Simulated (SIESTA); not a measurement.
PtS in SIESTA: the effect of functional

PtS:

```
Pt S
1.0
     3.49446    0.00000    0.00000
     0.00000    3.49446    0.00000
     0.00000    0.00000    6.11629
Pt S
2 2
Direct
  0.00000 0.50000 0.00000
  0.50000 0.00000 0.50000
  0.00000 0.00000 0.25000
  0.00000 0.00000 0.75000
```

The cell comes from a database or a generator and needn't be the stable form of this composition.

Alike in all runs:

| Quantity | Value |
| --- | --- |
| Program | SIESTA 5.4.2 |
| Task | band structure |
| Basis | DZP (energy shift 0.003 Ry; two zetas on semicore shells) |
| Grid cutoff | 800 Ry |
| Energy shift | 0.003 Ry |
| k mesh | 8 × 8 × 5 |
| Occupations | fermi-dirac, width 0.05 eV |
| Spin | no spin polarisation |

| functional | potentials or basis | gap on the mesh (eV) | pressure (GPa) |
| --- | --- | --- | --- |
| PBEsol | PseudoDojo 0.4 standard (PBEsol files) | 0.19 | -0.9 |
| LDA | PseudoDojo 0.4 standard (LDA files) | 0.16 | -4.0 |
| AM05 | PseudoDojo 0.4 standard (PBEsol files) | 0.19 | -1.1 |
| BLYP | PseudoDojo 0.4 standard (PBE files) | 0.28 | 12.6 |
| vdW-DF-cx | PseudoDojo 0.4 standard (PBE files) | ? | ? |

Task: What does the run with functional vdW-DF-cx give?

Result: gap on the mesh 0.23 eV; pressure 1.0 GPa.

Caveats: short orbitals over semicore shells can move pressures by several GPa; spin-orbit coupling is left out, which moves the levels of the heavy elements; the basis of atomic orbitals isn't converged, which shifts pressures, moduli and gaps; the potentials were made for another functional, which shifts forces and pressure (some runs).

Wall time of the runs with 4 atoms in the input: LDA band structure, 48 s; PBEsol band structure, 50 s; BLYP band structure, 54 s; AM05 band structure, 55 s; vdW-DF-cx band structure, 89 s. They ran on one thread of Arm Neoverse V2. Launch command of the longest: `siesta < PtS.fdf > PtS.out 2>&1`. This isn't a like-for-like benchmark. The hosts were shared with other jobs.
